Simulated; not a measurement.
TaMoW under changes of volume

One of the cells (16.472 Å³/atom); the others are scaled copies at fixed shape and fractional positions:

```
W Ta Mo
1.0
     0.00000    2.28605    6.74685
     1.60195    0.00000    6.74685
     1.60195    2.28605    0.00000
W Ta Mo
1 1 1
Direct
  0.33609 0.33609 0.66391
  0.66631 0.66631 0.33369
  0.99760 0.99760 0.00240
```

The cell comes from a database or a generator and needn't be the stable form of this composition.

| Item | Value |
| --- | --- |
| Program | unnamed code |
| Functional | LDA |
| Potentials or basis | built-in PAW |
| Cutoff | 420 eV (not typed: the program's choice for these potentials) |
| k mesh | 10 × 10 × 10 |
| Occupations | fermi-dirac, width 0.05 eV |
| Spin | no spin polarisation |

```tsv
volume (Å³/atom)	energy over the lowest point (meV/atom)	pressure (GPa)	largest force (eV/Å)
15.484	5.15	5.7	0.164
15.813	0.00	-0.5	0.106
16.143	6.92	-6.1	0.065
16.472	?	?	?
16.801	52.25	-15.6	0.044
17.131	88.57	-19.6	0.082
17.460	132.77	-23.2	0.119
```

Q: What does the run at 16.472 Å³/atom give?

A: Energy over the lowest point 24.70 meV/atom; pressure -11.1 GPa; largest force 0.032 eV/Å.

Worked out: A Birch-Murnaghan fit of order 3 (a polynomial in V^(-2/3)) to the other rows has its minimum at 15.78 Å³/atom with B0 = V·E''(V) = 284 GPa and B' = 4.1 at fixed shape and positions, which overstates the stiffness. It gives 24.71 meV/atom at 16.472 Å³/atom, against the run's 24.70, and -dE/dV = -11.1 GPa, against -11.1.

Energies are extrapolated to zero smearing.

Caveats: the PAW data sets come from PBE, with cores solved anew for the run's functional, which leaves a small shift of forces and pressure.

Run times: 7 timed runs behind this (LDA single point; inputs of 3 atoms) took 14 to 21 s of wall time each (median 15 s), on 2 threads of Arm Neoverse N1. Launch command: `dft run input.yaml --threads 2 --pin off --max-ram 5632MiB --backend cpu --events-out ev --progress --plain --runs-dir out`. The hosts were shared, and the program was a development build.
